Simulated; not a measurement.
**MgSi under changes of volume**

One of the cells (17.707 Å³/atom); the others are scaled copies at fixed shape and fractional positions:

```xyz
4
Lattice="5.3304 -1.4828 0.0000 5.3304 1.4828 0.0000 -1.6527 0.0000 4.4806" Properties=species:S:1:pos:R:3 pbc="T T T"
Si    3.4431    0.0000    0.7096
Si    5.5650    0.0000    3.7710
Mg    0.6088    0.0000    1.4071
Mg    8.3993    0.0000    3.0735
```

The cell comes from a database or a generator and needn't be the stable form of this composition.

* Program: an electronic-structure code
* Functional: LDA
* Potentials or basis: built-in PAW
* Cutoff: 420 eV (not typed: the program's choice for these potentials)
* k mesh: 9 × 9 × 6
* Occupations: fermi-dirac, width 0.05 eV
* Spin: no spin polarisation

```csv
volume (Å³/atom),energy over the lowest point (meV/atom),pressure (GPa),largest force (eV/Å)
16.645,1.53,1.5,0.066
16.999,0.00,-0.1,0.114
17.353,1.70,-1.4,0.158
17.707,?,?,?
18.062,13.51,-3.8,0.234
18.416,23.05,-4.8,0.267
18.770,34.69,-5.7,0.297
```

Question: What does the run at 17.707 Å³/atom give?

Answer: Energy over the lowest point 6.31 meV/atom; pressure -2.7 GPa; largest force 0.198 eV/Å.

Worked out: A Birch-Murnaghan fit of order 3 (a polynomial in V^(-2/3)) to the other rows has its minimum at 16.98 Å³/atom with B0 = V·E''(V) = 70 GPa and B' = 4.2 at fixed shape and positions, which overstates the stiffness. It gives 6.29 meV/atom at 17.707 Å³/atom, against the run's 6.31, and -dE/dV = -2.7 GPa, against -2.7.

Energies are extrapolated to zero smearing.

Caveats: the PAW data sets come from PBE, with cores solved anew for the run's functional, which leaves a small shift of forces and pressure.

Run times: 7 timed runs behind this (LDA single point; inputs of 4 atoms) needed 3.4 to 4.8 s of wall time each (median 3.8 s), on 2 threads of Arm Neoverse V2. Launch command: `dft run input.yaml --threads 2 --pin off --max-ram 5632MiB --backend cpu --events-out ev --progress --plain --runs-dir out`. The hosts were shared, and the program was a development build.
